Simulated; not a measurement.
Runs of the program on YbNi2. The structure is cubic, space group Fd-3m (No. 227). The conventional cell has a = 7.099 Å, b = 7.099 Å, c = 7.099 Å, α = 90.00°, β = 90.00°, γ = 90.00°. Around Yb (site symmetry -43m) lie 12 Ni at 2.94 Å and 4 Yb at 3.07 Å. Ni (site symmetry -3m) is surrounded by 6 Ni at 2.51 Å.

| task | level | spin | cell | k mesh | points for each segment of the path | gap on the mesh (eV) | pressure (GPa) | moment (μB) | relaxed volume (Å³/atom) |
| --- | --- | --- | --- | --- | --- | --- | --- | --- | --- |
| relaxation of cell and atoms | RPBE+D3(BJ) | collinear, ferromagnetic start | relaxed | 7 × 7 × 7 | - | none | 0.0 | 0.00 | 12.24 |
| relaxation of cell and atoms | BLYP | collinear, ferromagnetic start | relaxed | 7 × 7 × 7 | - | none | 0.0 | 0.00 | 15.98 |
| relaxation of cell and atoms | PBEsol+D3(BJ) | collinear, ferromagnetic start | relaxed | 7 × 7 × 7 | - | - | 0.0 | 0.00 | 13.70 |
| relaxation of cell and atoms | RPBE+D4 | collinear, ferromagnetic start | relaxed | 7 × 7 × 7 | - | - | 0.0 | 0.16 | (a) |
| relaxation of cell and atoms | revPBE+D4 | collinear, ferromagnetic start | relaxed | 7 × 7 × 7 | - | - | 0.0 | 0.00 | 14.75 |
| band structure | revPBE | collinear, ferromagnetic start | as given | 7 × 7 × 7 | 14 | none | 5.0 | 0.20 | - |
| relaxation of cell and atoms | BLYP+D3(BJ) | collinear, ferromagnetic start | relaxed | 7 × 7 × 7 | - | none | 0.0 | 0.00 | 14.33 |
| band structure | LDA | non-collinear, ferromagnetic start, SOC | as given | 5 × 5 × 5 | 14 | none | -10.3 | 0.00 | - |
| relaxation of cell and atoms | LDA | collinear, ferromagnetic start | relaxed | 7 × 7 × 7 | - | none | 0.0 | 0.00 | (d) |
| band structure | PBEsol | collinear, ferromagnetic start | as given | 7 × 7 × 7 | 14 | none | -4.7 | 0.00 | - |
| relaxation of cell and atoms | revPBE+D3(BJ) | collinear, ferromagnetic start | relaxed | 7 × 7 × 7 | - | - | 0.0 | 0.00 | 14.33 |
| band structure | RPBE | collinear, ferromagnetic start | as given | 7 × 7 × 7 | 14 | none | (c) | (b) | - |

Alike in all rows: potentials or basis built-in PAW; cutoff (eV) 420; smearing fermi-dirac 0.05 eV.

**Question.** Fill in the values left out.

**Answer.** (a) 14.78; (b) 0.25; (c) 6.1; (d) 13.71.

Caveats: without U or exact exchange the f levels are misplaced, which can close gaps and shift moments and volumes; the PAW data sets come from PBE, with cores solved anew for the run's functional, which leaves a small shift of forces and pressure; the starting moments weren't kept; spin-orbit coupling is left out, which moves the levels of the heavy elements (some runs); the plane-wave basis is chosen anew once the cell has moved, so the energies of steps on either side of that aren't comparable (some runs); pairwise dispersion overbinds metals, which lowers pressure and volume (some runs); the electronic state changed during the relaxation (some runs).

A k mesh can miss the band edges, and rows without SOC leave out spin-orbit coupling on Yb.

A gap of «none» marks a metal or a gap under the smearing width.

Runs at the PBE level aren't shown here.

Cost: 12 timed runs behind this (inputs of 6 atoms) needed 2.3 to 12 min of wall time each (median 3.3 min), on 2 threads of Intel Xeon at 2.5 GHz (Skylake/Cascade Lake). Among them: PBEsol band structure, 2.3 min; PBEsol+D3(BJ) cell relaxation, 2.7 min; LDA cell relaxation, 3.2 min; BLYP+D3(BJ) cell relaxation, 3.8 min; RPBE+D3(BJ) cell relaxation, 5.1 min; LDA band structure with spin-orbit coupling, 12 min. Launch command: `dft run input.yaml --threads 2 --pin off --max-ram 5632MiB --backend cpu --events-out ev --progress --plain --runs-dir out`. The times give a sense of scale, and aren't a controlled comparison. The hosts were shared with other jobs. The program was a development build.
